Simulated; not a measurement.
# Mo (Im-3m): notebook

One crystal, Mo, is run at these levels: RPBE+D3(BJ), BPBE+D3(BJ); tasks: density of states, projected density of states.

Everything below comes from runs of the program. Logs are shortened: lines on timing, memory, paths and dates and some standing lists are left out, and cuts for length are marked.

## Step 1: Starting point

Symmetry: Im-3m, No. 229, cubic system. Conventional cell: a = 3.168 Å, b = 3.168 Å, c = 3.168 Å, α = 90.00°, β = 90.00°, γ = 90.00°. Mo (site symmetry m-3m) has 8 Mo at 2.74 Å as nearest neighbours.

## Step 2: Density of states, RPBE+D3(BJ), collinear spin, random start

File input.yaml:

```yaml
crystal:
  lattice:
    - [-1.5838089719, 1.5838089719, 1.5838089719]
    - [1.5838089719, -1.5838089719, 1.5838089719]
    - [1.5838089719, 1.5838089719, -1.5838089719]
  atoms:
    - { symbol: Mo, position: [0.0, 0.0, 0.0], spin: 0.5 }
hamiltonian:
  xc: rpbe
  pseudopotentials:
    kind: nc
    accuracy: standard
    paw: { Mo: Mo_ONCV_PBE-1.2.nc.paw }
  dispersion: d3bj
kpoints:
  mp_grid: { grid: [12, 12, 12] }
scf:
  occupations: { method: tetrahedron }
  n_extra_bands: 6
  mixing: { algorithm: broyden, beta: 0.05, ndim: 4 }
output:
  forces: true
  stress: true
  dos: { projected: false, de: 0.05, nscf_kmesh: { grid: [18, 18, 18] } }
magnetization:
  spin_polarized: true
```

Potentials or basis: SG15 NC.

On the command line:

```sh
$ dft run input.yaml --threads 1 --pin off --max-ram 2560MiB --backend cpu --events-out ev --progress --plain --runs-dir out
```

Log:

```text
Warning: output.forces, output.stress, relax.cell or npt_langevin: where a Kohn–Sham band that disperses or a degenerate level is filled in part under the method tetrahedron, the forces or the stress that this run publishes need not agree with its energy (scf.occupations.method in the input reference, under Limitations); prefer a smearing scheme for the forces or the stress
Warning: the Mo local potential departs from the Coulomb form −Z_val·e²/r beyond the output range its generator declares (r ≥ rlmax = 3.175 Å), by 2.3e-5 eV at r = 3.175 Å, where the relative departure is largest — the generator's own output ends at rlmax, and the psp8 form of the pseudopotential continues from there as the Coulomb form; what this file tabulates from there on, on a mesh lengthened to hold the pseudo-orbitals, enters the local form factor V_loc(G) up to the radial-integration cap, and the pseudo-atom of a solved shell of output.atomic_orbital_hamiltonian to the mesh's end or that pseudo-atom's wall. Between rlmax and the cap it acts on every electron at that distance from such an atom, its neighbours' electrons among them, so that a total energy or an equilibrium volume can move by far more than the departure's size suggests. Whether the tabulated tail or the Coulomb form is right for a file, this check does not tell: see pseudopotentials/README.md, § Coulomb-tail rule
Warning: RAYON_NUM_THREADS=1 ignored (pool sized by the plan → 1); use --threads N
scf.n_extra_bands = 6 over 7 filled bands (N_el = 14.0): the run solves 13 bands
Engine: dft, aarch64-unknown-linux-gnu
Pseudopotentials: kind: nc
Pseudopotential: Mo, nc, valence charge 14, recommended cutoff 816.3415873796399 eV (normal), <dir>
Functional definition: RPBE
  parameter kappa = 0.804
  parameter beta = 0.06672455060314922
  exchange = rpbe_x(kappa = kappa, mu = beta*pi^2/3)
  correlation = pbe_c(beta = beta)
Crystal: 1 atoms, lattice volume = 15.892 Å³
Basis set: ecut = 816.3415873796399 eV, 887 PW (Γ), exchange–correlation on 54×54×54 points (8 copies of the dense FFT grid, shifted against one another)
Bands: 13, of which v1, the nominal top of the filled ones, is band 7 counted from 1 (6 counted from 0)
Symmetry: 48 space group operations
Space group: Im-3m (ITA 229), of the structure as read, at distance tolerance 2.5e-5 Å
Magnetic group: BNS 229.140 (UNI 1642), of the structure as read, at distance tolerance 2.5e-5 Å
k-points: 72 of 1728
Non-local potential: Mo, projectors of the file, l = 0: 2, l = 1: 2, l = 2: 2
Initial density: superposition of atomic densities (chi_scale 0.1, normalization cell)
Starting moments: Σ|m| = 0.5 μB on 1 of 1 site
Initial wavefunctions: plane waves of lowest kinetic energy (no species holds an atomic orbital)
Functional: x = rpbe, c = pbe(β = 0.06672455060314922)
SCF iter   1: F=—  HF=-1870.802586 eV  |F-HF|=—  |Δ(HF+E_count)|=         —  Δρ=5.69e-2 (↑5.69e-2 ↓2.69e-2)  dr2=7.91e-1  dr2_m=8.87e-2  M=0.070 μB ∫|m|=0.070 μB  β_m=0.05  ethr=3.10e-3  ⟨swp⟩=10.5  Hψ=18455  notcnv=0  defer=4
preconditioner: auto → none  [metal: no gap  n_scr=0 (ndim 4)  ℏωp=22.8 eV  f_vac=0.000]
SCF iter   2: F=—  HF=-1870.756796 eV  |F-HF|=—  |Δ(HF+E_count)|=   4.58e-2  Δρ=5.28e-2 (↑5.28e-2 ↓2.52e-2)  dr2=6.56e-1  dr2_m=8.07e-2  M=0.067 μB ∫|m|=0.067 μB  β_m=0.05  ethr=3.10e-3  ⟨swp⟩=1.0  Hψ=3028  notcnv=0  κ⁻¹=1.0e0(r=1)
SCF iter   3: F=—  HF=-1870.534509 eV  |F-HF|=—  |Δ(HF+E_count)|=   2.22e-1  Δρ=2.54e-2 (↑2.19e-2 ↓2.54e-2)  dr2=1.55e-2  dr2_m=6.84e-2  M=0.073 μB ∫|m|=0.073 μB  β_m=0.05  ethr=3.10e-3  ⟨swp⟩=3.2  Hψ=3900  notcnv=0  defer=8  κ⁻¹=3.6e-6(r=2)
SCF iter   4: F=—  HF=-1870.536818 eV  |F-HF|=—  |Δ(HF+E_count)|=   2.31e-3  Δρ=2.17e-2 (↑2.14e-2 ↓2.17e-2)  dr2=6.04e-3  dr2_m=6.26e-2  M=0.069 μB ∫|m|=0.069 μB  β_m=0.05  ethr=1.10e-4  ⟨swp⟩=2.2  Hψ=3062  notcnv=0  defer=148  κ⁻¹=8.3e-7(r=3)
SCF iter   5: F=—  HF=-1870.540087 eV  |F-HF|=—  |Δ(HF+E_count)|=   3.27e-3  Δρ=1.99e-2 (↑1.97e-2 ↓1.99e-2)  dr2=1.12e-4  dr2_m=5.69e-2  M=0.066 μB ∫|m|=0.066 μB  β_m=0.05  ethr=4.31e-5  ⟨swp⟩=2.1  Hψ=2406  notcnv=0  defer=148  κ⁻¹=3.3e-8(r=4)
SCF iter   6: F=—  HF=-1870.542140 eV  |F-HF|=—  |Δ(HF+E_count)|=   2.05e-3  Δρ=1.90e-2 (↑1.90e-2 ↓1.89e-2)  dr2=7.33e-5  dr2_m=5.21e-2  M=0.063 μB ∫|m|=0.063 μB  β_m=0.05  ethr=8.00e-7  ⟨swp⟩=2.6  Hψ=2793  notcnv=0  defer=148  κ⁻¹=6.5e-8(r=4)
SCF iter   7: F=—  HF=-1870.544022 eV  |F-HF|=—  |Δ(HF+E_count)|=   1.88e-3  Δρ=1.82e-2 (↑1.82e-2 ↓1.80e-2)  dr2=3.44e-5  dr2_m=4.77e-2  M=0.061 μB ∫|m|=0.061 μB  β_m=0.05  ethr=5.24e-7  ⟨swp⟩=1.6  Hψ=2201  notcnv=0  defer=148  κ⁻¹=6.1e-6(r=4)
SCF iter   8: F=—  HF=-1870.545768 eV  |F-HF|=—  |Δ(HF+E_count)|=   1.75e-3  Δρ=1.73e-2 (↑1.73e-2 ↓1.73e-2)  dr2=5.43e-7  dr2_m=4.36e-2  M=0.058 μB ∫|m|=0.058 μB  β_m=0.05  ethr=2.46e-7  ⟨swp⟩=2.6  Hψ=3729  notcnv=0  defer=148  κ⁻¹=2.5e-6(r=4)
SCF iter   9: F=—  HF=-1870.547378 eV  |F-HF|=—  |Δ(HF+E_count)|=   1.61e-3  Δρ=1.66e-2 (↑1.65e-2 ↓1.66e-2)  dr2=5.00e-7  dr2_m=3.99e-2  M=0.056 μB ∫|m|=0.056 μB  β_m=0.05  ethr=7.14e-10  ⟨swp⟩=9.6  Hψ=8388  notcnv=0  κ⁻¹=2.4e-6(r=4)
SCF iter  10: F=—  HF=-1870.548853 eV  |F-HF|=—  |Δ(HF+E_count)|=   1.48e-3  Δρ=1.58e-2 (↑1.58e-2 ↓1.58e-2)  dr2=3.82e-7  dr2_m=3.65e-2  M=0.054 μB ∫|m|=0.054 μB  β_m=0.05  ethr=3.57e-9  ⟨swp⟩=4.0  Hψ=4461  notcnv=0  defer=148  κ⁻¹=1.4e-6(r=4)
SCF iter  11: F=—  HF=-1870.550229 eV  |F-HF|=—  |Δ(HF+E_count)|=   1.38e-3  Δρ=1.52e-2 (↑1.51e-2 ↓1.52e-2)  dr2=5.91e-6  dr2_m=3.34e-2  M=0.051 μB ∫|m|=0.051 μB  β_m=0.05  ethr=2.73e-9  ⟨swp⟩=3.3  Hψ=4252  notcnv=0  defer=148  κ⁻¹=4.3e-6(r=4)
SCF iter  12: F=—  HF=-1870.551461 eV  |F-HF|=—  |Δ(HF+E_count)|=   1.23e-3  Δρ=1.45e-2 (↑1.45e-2 ↓1.45e-2)  dr2=3.48e-6  dr2_m=3.06e-2  M=0.049 μB ∫|m|=0.049 μB  β_m=0.05  ethr=2.73e-9  ⟨swp⟩=3.3  Hψ=4211  notcnv=0  defer=148  κ⁻¹=5.5e-6(r=4)
SCF iter  13: F=—  HF=-1870.552582 eV  |F-HF|=—  |Δ(HF+E_count)|=   1.12e-3  Δρ=1.39e-2 (↑1.39e-2 ↓1.39e-2)  dr2=5.66e-8  dr2_m=2.80e-2  M=0.047 μB ∫|m|=0.047 μB  β_m=0.05  ethr=7.14e-10  ⟨swp⟩=3.2  Hψ=8531  notcnv=0  κ⁻¹=1.0e-5(r=4)
SCF iter  14: F=—  HF=-1870.553619 eV  |F-HF|=—  |Δ(HF+E_count)|=   1.04e-3  Δρ=1.33e-2 (↑1.33e-2 ↓1.33e-2)  dr2=1.00e-9  dr2_m=2.56e-2  M=0.045 μB ∫|m|=0.045 μB  β_m=0.05  ethr=4.04e-10  ⟨swp⟩=5.2  Hψ=6056  notcnv=0  κ⁻¹=9.7e-6(r=4)
SCF iter  15: F=—  HF=-1870.554571 eV  |F-HF|=—  |Δ(HF+E_count)|=   9.52e-4  Δρ=1.27e-2 (↑1.27e-2 ↓1.27e-2)  dr2=1.88e-9  dr2_m=2.35e-2  M=0.043 μB ∫|m|=0.043 μB  β_m=0.06  ethr=7.18e-12  ⟨swp⟩=5.2  Hψ=6022  notcnv=0
Mixer restart at iter 15: flushing history
spin-set hold released at iteration 15 (site moments' squared step at or under half its running peak, from the soft ceiling on): the magnetisation degrees of freedom join the quasi-Newton model from the next iteration; the mixer history was flushed
SCF iter  16: F=—  HF=-1870.555608 eV  |F-HF|=—  |Δ(HF+E_count)|=   1.04e-3  Δρ=1.20e-2 (↑1.20e-2 ↓1.20e-2)  dr2=4.82e-9  dr2_m=2.11e-2  M=0.041 μB ∫|m|=0.041 μB  β_m=0.07  ethr=7.18e-12  ⟨swp⟩=5.4  Hψ=6284  notcnv=0  κ⁻¹=1.0e0(r=1)
SCF iter  17: F=—  HF=-1870.565067 eV  |F-HF|=—  |Δ(HF+E_count)|=   9.46e-3  Δρ=6.44e-4 (↑6.44e-4 ↓6.32e-4)  dr2=6.77e-8  dr2_m=5.93e-5  M=0.002 μB ∫|m|=0.004 μB  β_m=0.13  ethr=7.18e-12  ⟨swp⟩=9.9  Hψ=11878  notcnv=0  κ⁻¹=5.2e-8(r=2)
SCF iter  18: F=—  HF=-1870.565116 eV  |F-HF|=—  |Δ(HF+E_count)|=   4.90e-5  Δρ=2.63e-4 (↑2.63e-4 ↓2.59e-4)  dr2=3.28e-9  dr2_m=9.93e-6  M=0.001 μB ∫|m|=0.002 μB  β_m=0.06  ethr=7.18e-12  ⟨swp⟩=5.9  Hψ=6955  notcnv=0  κ⁻¹=1.9e-8(r=3)
SCF iter  19: F=—  HF=-1870.565128 eV  |F-HF|=—  |Δ(HF+E_count)|=   1.17e-5  Δρ=3.26e-5 (↑2.88e-5 ↓3.26e-5)  dr2=2.03e-8  dr2_m=1.33e-7  M=-0.000 μB ∫|m|=0.000 μB  β_m=0.05  ethr=7.18e-12  ⟨swp⟩=5.8  Hψ=6807  notcnv=0  κ⁻¹=1.0e-8(r=4)
iter 20 did not close the SCF: its close was put off for a magnetic moment that had not settled (scf_convergence_deferred on its scf_iter line)
SCF iter  20: F=-1870.565127 eV  HF=-1870.565127 eV  |F-HF|=9.66e-9  |Δ(HF+E_count)|=   1.55e-6  Δρ=6.91e-6 (↑6.91e-6 ↓3.97e-6)  dr2=1.43e-8  dr2_m=1.42e-9  M=0.000 μB ∫|m|=0.000 μB  β_m=0.05  ethr=7.18e-12  ⟨swp⟩=4.8  Hψ=5884  notcnv=0  κ⁻¹=1.2e-10(r=4)
iter 21 did not close the SCF: its close was put off for a magnetic moment that had not settled (scf_convergence_deferred on its scf_iter line)
SCF iter  21: F=-1870.565127 eV  HF=-1870.565127 eV  |F-HF|=1.10e-8  |Δ(HF+E_count)|=   7.02e-8  Δρ=7.24e-6 (↑7.24e-6 ↓4.66e-6)  dr2=1.68e-8  dr2_m=1.63e-9  M=-0.000 μB ∫|m|=0.000 μB  β_m=0.06  ethr=7.18e-12  ⟨swp⟩=1.0  Hψ=8021  notcnv=0  κ⁻¹=4.7e-6(r=4)
iter 22 did not close the SCF: its close was put off for a magnetic moment that had not settled (scf_convergence_deferred on its scf_iter line)
SCF iter  22: F=-1870.565127 eV  HF=-1870.565127 eV  |F-HF|=1.24e-10  |Δ(HF+E_count)|=   9.20e-7  Δρ=8.66e-7 (↑8.66e-7 ↓8.17e-7)  dr2=9.53e-13  dr2_m=1.03e-10  M=-0.000 μB ∫|m|=0.000 μB  β_m=0.06  ethr=7.18e-12  ⟨swp⟩=1.7  Hψ=7189  notcnv=0  κ⁻¹=2.6e-6(r=4)
iter 23 did not close the SCF: its close was put off for a magnetic moment that had not settled (scf_convergence_deferred on its scf_iter line)
SCF iter  23: F=-1870.565127 eV  HF=-1870.565127 eV  |F-HF|=1.11e-10  |Δ(HF+E_count)|=   1.14e-8  Δρ=8.03e-7 (↑8.03e-7 ↓7.74e-7)  dr2=6.00e-13  dr2_m=9.04e-11  M=-0.000 μB ∫|m|=0.000 μB  β_m=0.05  ethr=1.00e-12  ⟨swp⟩=1.0  Hψ=4238  notcnv=0  κ⁻¹=1.7e-6(r=4)
iter 24 did not close the SCF: its close was put off for a magnetic moment that had not settled (scf_convergence_deferred on its scf_iter line)
SCF iter  24: F=-1870.565127 eV  HF=-1870.565127 eV  |F-HF|=1.68e-11  |Δ(HF+E_count)|=   1.32e-9  Δρ=3.70e-7 (↑3.52e-7 ↓3.70e-7)  dr2=5.27e-13  dr2_m=1.89e-11  M=-0.000 μB ∫|m|=0.000 μB  β_m=0.05  ethr=1.00e-12  ⟨swp⟩=1.0  Hψ=5846  notcnv=0  κ⁻¹=9.4e-6(r=4)
iter 25 did not close the SCF: its close was put off for a magnetic moment that had not settled (scf_convergence_deferred on its scf_iter line)
SCF iter  25: F=-1870.565127 eV  HF=-1870.565127 eV  |F-HF|=1.39e-11  |Δ(HF+E_count)|=   2.93e-9  Δρ=3.44e-7 (↑3.41e-7 ↓3.44e-7)  dr2=9.98e-14  dr2_m=1.71e-11  M=-0.000 μB ∫|m|=0.000 μB  β_m=0.06  ethr=1.00e-12  ⟨swp⟩=1.0  Hψ=4183  notcnv=0  κ⁻¹=4.2e-6(r=4)
SCF iter  26: F=-1870.565127 eV  HF=-1870.565127 eV  |F-HF|=6.37e-12  |Δ(HF+E_count)|=  7.22e-10  Δρ=2.83e-7 (↑2.62e-7 ↓2.83e-7)  dr2=1.48e-13  dr2_m=1.08e-11  M=0.000 μB ∫|m|=0.000 μB  ethr=1.00e-12  ⟨swp⟩=1.0  Hψ=4633  notcnv=0
WARN: the starting moments were not kept: the SCF closed with an absolute magnetisation of 1.2e-6 μB, where they sum to 0.5 μB in size (1 site). That is at most 0.1 of that sum. Measured as dr2_m measures the in/out step, that magnetisation stands 4.4e-13 eV from none, at or under the dr2_threshold of 1.0e-7 eV: it is no larger than a step whose dr2_m would equal this threshold. The system may hold no moment; this SCF shows only that its start led to no more than that. To try another start: raise the starting moments (crystal.atoms[].spin, magnetization.per_species, magnetization.initial_magnetization, or on a non-collinear deck that types none of these the spinor_matrix: blocks that start its atoms; where the total moment is fixed, keep their sum and leave initial_magnetization as it is; typed ones take the place of any that the run laid by itself, positive ones on a crystal's lanthanoids without a Hubbard term where scf.initial_density.shell_occupations: [] is typed) or, if the notice of its spin-set hold's release reads "site moments contracting" or "site moments show no strong build", lengthen the hold (scf.mixing.spin_hold: { on: { confirm: 4 } }). Each may lead to a state that holds a moment. A second SCF, from the converged charge density, with the starting moments and any scf.initial_density.shell_occupations laid on it anew, would have followed, and was not run: the deck does not ask for one (magnetization.retry_lost_moments is false, the default). To let it run, set magnetization.retry_lost_moments: true and run the deck again, where that key's refused combinations let it; where memory then withholds it, that run's warning says so.
SCF 1 converged in 26 iterations: F = -1870.565127 eV  dr2 = 1.48e-13
NSCF: frozen V_eff on 195 k-points
this state was not tested for a lower state beside it, because cold or Methfessel-Paxton smearing, or corrected tetrahedra, fill the levels in a way that the test cannot read (fill_not_monotonic; see scf.lower_state_search)
SCF converged after 26 iterations
Magnetization: 0.0000 μB (7.0000 up, 7.0000 down)
Absolute magnetization: 0.0000 μB (∫|ρ↑−ρ↓|)
Spin contamination: 0.0000 ħ² per cell (⟨S²⟩ above its minimum at these occupations)
Per-site moments (μB) at R_I (Å): [(2.8863956417275806e-7, 1.1315855136358692)]
Free energy (F): -1870.565127 eV
Harris-Foulkes:  -1870.565127 eV  (|F-HF|=6.37e-12)
Internal energy: -1870.565107 eV  (E = F + TS)
E sigma→0 (E₀):  -1870.565127 eV
Entropy (-TS):   -0.000021 eV (-0.021 meV/atom)
Fermi energy:    20.926261 eV
--- Per-component energies (eV) ---
  E_band       = -57.761498
  E_kinetic    = 579.512209
  E_local      = -1006.123044  (includes V_loc(G=0)·N_el)
  E_nonlocal   = 142.595047
  E_hartree    = 251.948457
  E_xc         = -213.130213
  E_vxc        = -277.642614  (∫ρ·V_xc dr)
  E_ewald      = -1621.268694
  E_disp       = -4.098870  (pairwise vdW)
  E_smearing   = -0.000021  (= −TS)
  E_closure    = 0.000000  (closes the sum)
  Σ components = -1870.565127   (vs F -1870.565127, Δ=0.00e0)
--- Forces (eV/Å), atoms counted from 1 ---
  atom   1  Mo    -0.00000000     0.00000000    -0.00000000
  max |Σ_I F_I| component: 8.35e-33 eV/Å
--- Stress (GPa, compression-positive) ---
      -43.792098      -0.000000      -0.000000
       -0.000000     -43.792098      -0.000000
       -0.000000       0.000000     -43.792098
  P = ⅓ Tr σ = -43.7921 GPa (-437.921 kbar)
--- Band table (eV; the first three rows and the last of 144) ---
  k-point 0 ↑: bands = ["-40.4064", "-13.7267", "-13.7267", "-13.7267", "13.7613", "19.5696", "19.5696", "19.5696", "22.5342", "22.5342", "36.0063", "36.0063", "36.0063"]
  k-point 1 ↑: bands = ["-40.3902", "-13.8210", "-13.7560", "-13.7274", "14.0586", "19.4047", "19.5397", "19.8511", "22.3075", "22.5409", "36.2095", "36.5036", "36.5296"]
  k-point 2 ↑: bands = ["-40.3458", "-14.0739", "-13.8352", "-13.7292", "14.8459", "18.9844", "19.3982", "20.6682", "21.9842", "22.5816", "36.4627", "37.4002", "37.9054"]
  k-point 71 ↓: bands = ["-39.9866", "-14.6391", "-14.6391", "-14.6391", "15.6003", "15.6003", "24.7552", "24.7552", "24.7552", "29.9306", "29.9306", "29.9306", "40.3308"]
```

Run time: 15 s. Hardware: 1 thread of Arm Neoverse V2, shared host; peak memory 0.28 GiB.

Results:

```yaml
Free_energy: -1870.5651 eV
Pressure: -43.8 GPa
Band_gap_on_the_k_mesh: none (metal or under the smearing width)
Net_moment: 0.00 μB per cell
Absolute_moment: 0.00 μB per cell
Density_of_states_at_the_Fermi_level: 0.59 states/eV per cell
```

States per cell in windows of 1 eV (zero at the Fermi level; states under -8 eV left out):
| from (eV) | up | down |
| --- | --- | --- |
| -8.0 | 0.00 | 0.00 |
| -7.0 | 0.03 | 0.03 |
| -6.0 | 0.12 | 0.12 |
| -5.0 | 0.63 | 0.63 |
| -4.0 | 0.62 | 0.62 |
| -3.0 | 0.65 | 0.65 |
| -2.0 | 0.68 | 0.68 |
| -1.0 | 0.27 | 0.27 |
| 0.0 | 0.51 | 0.51 |
| 1.0 | 0.73 | 0.73 |
| 2.0 | 0.75 | 0.75 |
| 3.0 | 0.33 | 0.33 |
| 4.0 | 0.16 | 0.16 |
| 5.0 | 0.14 | 0.14 |
| 6.0 | 0.13 | 0.13 |
| 7.0 | 0.12 | 0.12 |

Caveat: the potentials were made for another functional, which shifts forces and pressure; the pressure on the cell as given is tens of GPa; pairwise dispersion overbinds metals, which lowers pressure and volume; with tetrahedron occupations forces and stress needn't match the slope of the energy; the starting moments weren't kept.

## Step 3: Projected density of states, BPBE+D3(BJ), collinear spin, random start

File input.yaml:

```yaml
crystal:
  lattice:
    - [-1.5838089719, 1.5838089719, 1.5838089719]
    - [1.5838089719, -1.5838089719, 1.5838089719]
    - [1.5838089719, 1.5838089719, -1.5838089719]
  atoms:
    - { symbol: Mo, position: [0.0, 0.0, 0.0], spin: 0.06 }
hamiltonian:
  xc: { exchange: b88, correlation: pbe }
  pseudopotentials:
    kind: nc
    accuracy: standard
    paw: { Mo: Mo_ONCV_PBE-1.2.nc.paw }
  dispersion: d3bj
magnetization:
  spin_polarized: true
kpoints:
  mp_grid: { grid: [12, 12, 12] }
scf:
  occupations: { method: fermi_dirac, width: 0.05 }
  n_extra_bands: 6
output:
  forces: true
  stress: true
  eigenvalues: true
  dos: { projected: true, de: 0.05, nscf_kmesh: { grid: [18, 18, 18] } }
```

Potentials or basis: SG15 NC.

On the command line:

```sh
$ dft run input.yaml --threads 1 --pin off --max-ram 2560MiB --backend cpu --events-out ev --progress --plain --runs-dir out
```

It took 17 s on 1 thread of Arm Neoverse V2, shared host; peak memory 0.29 GiB.

The run converged. Its results:

```yaml
Free_energy: -1868.4414 eV
Pressure: -19.7 GPa
Band_gap_on_the_k_mesh: none (metal or under the smearing width)
Net_moment: 0.00 μB per cell
Absolute_moment: 0.00 μB per cell
Density_of_states_at_the_Fermi_level: 0.59 states/eV per cell
```

Levels at points of the mesh, in eV from the Fermi level:
Spin up:
```tsv
k point	band 5	band 6	band 7	band 8	band 9	band 10
(0.00, 0.00, 0.00)	-7.11	-1.31	-1.31	-1.31	1.67	1.67
(0.00, 0.00, -0.50)	-5.18	-3.30	1.63	1.68	2.30	4.65
(-0.50, -0.50, -0.50)	-5.27	-5.27	3.91	3.91	3.91	9.05
```
Spin down:
| k point | band 5 | band 6 | band 7 | band 8 | band 9 | band 10 |
| --- | --- | --- | --- | --- | --- | --- |
| (0.00, 0.00, 0.00) | -7.11 | -1.31 | -1.31 | -1.31 | 1.67 | 1.67 |
| (0.00, 0.00, -0.50) | -5.18 | -3.30 | 1.63 | 1.68 | 2.30 | 4.65 |
| (-0.50, -0.50, -0.50) | -5.27 | -5.27 | 3.91 | 3.91 | 3.91 | 9.05 |

States per cell in windows of 1 eV (zero at the Fermi level; states under -8 eV left out):
```csv
from (eV),up,down
-8.0,0.00,0.00
-7.0,0.03,0.03
-6.0,0.09,0.09
-5.0,0.59,0.59
-4.0,0.60,0.60
-3.0,0.70,0.70
-2.0,0.70,0.70
-1.0,0.27,0.27
0.0,0.47,0.47
1.0,0.72,0.72
2.0,0.79,0.79
3.0,0.35,0.35
4.0,0.17,0.17
5.0,0.14,0.14
6.0,0.13,0.13
7.0,0.12,0.12
```

Caveat: the potentials were made for another functional, which shifts forces and pressure; so large a pressure means that the cell lies far from this level's equilibrium, or that cutoff or potentials fall short; pairwise dispersion overbinds metals, which lowers pressure and volume; the dispersion damping was fitted for another functional or another form of the correction; the starting moments weren't kept.
